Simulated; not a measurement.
Runs of the program on Ca. It takes space group I4/mmm (No. 139, tetragonal). Conventional cell: a = 4.410 Å, b = 4.410 Å, c = 4.392 Å, α = 90.00°, β = 90.00°, γ = 90.00°. Around Ca (site symmetry 4/mmm) lie 8 Ca at 3.81 Å. This isn't the form of Ca at room conditions, which is fcc.

| task | level | potentials or basis | spin | cell | k mesh | cutoff (eV) | smearing | magnetic field | sphere radius (all atoms) | basis error allowed | other keys | gap on the mesh (eV) | pressure (GPa) | moment (μB) |
| --- | --- | --- | --- | --- | --- | --- | --- | --- | --- | --- | --- | --- | --- | --- |
| projected density of states | PBEsol-PBE | all-electron LAPW, point nuclei | collinear, random start | volume scaled by 0.8 | 9 × 9 × 9 | 97 | methfessel-paxton 0.15 eV | - | - | 0.002 eV/atom | - | - | 3.8 | 0.00 |
| single point | PBE | all-electron LAPW, scalar-relativistic | off | as given | 9 × 9 × 9 | 87 | fermi-dirac 0.05 eV | - | - | 0.001 eV/atom | - | none | -0.2 | - |
| projected density of states | PBEsol-PBE | all-electron LAPW, relativistic spinors | SOC, no magnetisation | as given | 7 × 7 × 7 | 96 | methfessel-paxton 0.15 eV | - | - | 0.0005 eV/atom | - | - | -0.6 | - |
| magnetic field | r2SCAN | all-electron LAPW, scalar-relativistic | collinear, ferromagnetic start | as given | 9 × 9 × 9 | 96 | fermi-dirac 0.1 eV | 50 T | - | 0.0005 eV/atom | - | none | 0.0 | (a) |
| elastic constants | RPBE+D4 | all-electron LAPW, scalar-relativistic | collinear, ferromagnetic start | as given | 7 × 7 × 7 | 285 | gaussian 0.1 eV | - | 1.144 Å | 0.001 eV/atom | hamiltonian.pseudopotentials.lapw.muffin_tin_radii = 1.144 | none | -0.4 | (b) |

Question: Estimate the missing entries.

Answer: (a) 0.02; (b) 0.20.

Caveats: the starting moments weren't kept (some runs); pairwise dispersion overbinds metals, which lowers pressure and volume (some runs).

A gap of «none» marks a metal or a gap under the smearing width.

The runs don't all hold the same shells in valence.

Cost: 5 timed runs behind this took 1.6 to 73 s of wall time each (median 15 s), on one thread of various AMD EPYC and Intel Xeon processors. Among them: PBE single point, 1.6 s; RPBE+D4 elastic-constant run, 73 s. Launch command: `dft run input.yaml --threads 1 --pin off --max-ram 2560MiB --backend cpu --events-out ev --progress --plain --runs-dir out`. This isn't a like-for-like benchmark. The hosts were shared, so the times are rough. The program was a development build.
